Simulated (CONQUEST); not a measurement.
Here is a CONQUEST 1.3 calculation.

The input Conquest_input:

```
IO.Title GaAs
IO.Coordinates coords.dat
IO.FractionalAtomicCoords T
IO.Iprint 2
IO.Iprint_init 1
General.NumberOfSpecies 2
General.PseudopotentialType hamann
AtomMove.TypeOfRun static
AtomMove.FullStress T
Grid.GridCutoff 200
DM.SolutionMethod diagon
Diag.MPMesh T
Diag.GammaCentred T
Diag.MPMeshX 7
Diag.MPMeshY 7
Diag.MPMeshZ 5
Diag.kT 0.00183747
minE.SCTolerance 1e-6
SC.MaxIters 100
IO.AtomChargeOutput T
%block ChemicalSpeciesLabel
1 74.920 As
2 69.720 Ga
%endblock
```

coords.dat

```
    7.5546896704     0.0000000000     0.0000000000
    0.0000000000     7.5546896704     0.0000000000
    0.0000000000     0.0000000000    10.6839445908
4
  0.0082650000   0.5090610000   0.2488440000 1 T T T
  0.5082650000   0.0090610000   0.7488440000 1 T T T
  0.4889370000   0.5001580000   0.5094880000 2 T T T
  0.9889370000   0.0001580000   0.0094880000 2 T T T
```

Potentials or basis: PseudoDojo NC PBE, DZP, grid cutoff 200 Ha.

Command:

```bash
$ Conquest
```

Task: Predict the pressure.

Result: 4.2 GPa.

Task: What does it give for the band gap on the k mesh?

Result: 0.22 eV.

Forces in eV/Å, atoms in the order of the input:
```
As  -0.638 -0.414  0.540
As  -0.638 -0.414  0.540
Ga   0.635  0.414 -0.532
Ga   0.635  0.414 -0.532
```

Caveat: an odd mesh through Γ misses points on the zone boundary, where band edges often lie; the basis of atomic orbitals isn't converged, which shifts pressures, moduli and gaps.

Run time: the PBE single point behind this took 2.7 min (wall time) on one thread of Intel Xeon Platinum 8259CL (Skylake/Cascade Lake). The host was shared with other jobs.
